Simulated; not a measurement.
# Structures of GeP3: which is lowest?

Plane-wave DFT with scalar-relativistic PAW potentials, cutoff 420 eV, Γ-centred meshes chosen by cell and gap, Gaussian smearing with energies taken to zero width. Every cell was relaxed (cell and atoms) in a run of its own, within the symmetry of its start. Functional: PBE.

Relaxed structures (starts from databases or built by putting these elements on another compound's sites):
A. R-3m, 8 atoms in the computed cell, a = 7.110 Å, c = 10.069 Å; sites (symmetry × multiplicity) Ge 3m × 6, P .m × 18; start: database
B. Cmcm, 8 atoms in the computed cell, a = 9.231 Å, b = 11.093 Å, c = 4.100 Å; sites (symmetry × multiplicity) Ge m2m × 4, P ..m × 8 + m2m × 4; start: built
C. R-3c, 8 atoms in the computed cell, a = 5.050 Å, c = 21.343 Å; sites (symmetry × multiplicity) Ge -3. × 6, P .2 × 18; start: built

**Question.** Rank them by energy. Could pressure change the order?

**Answer.**
```csv
structure,group,E − E(lowest) (meV/atom),V (Å³/atom),gap on mesh (eV)
A,R-3m,0.0,18.37,0.00
C,R-3c,311,19.64,0.00
B,Cmcm,429,26.24,0.00
```

A is lowest, 311 meV/atom under C. The lowest is also the densest of these, so pressure wouldn't bring one of the others in at first order. Other structures may lie lower than all of these, and vibrations aren't counted.

Run times: 3 timed runs behind this (PBE cell relaxation; inputs of 8 atoms) took 2.3 to 9.2 min of wall time each, on one thread (processor not recorded). The program was a development build.
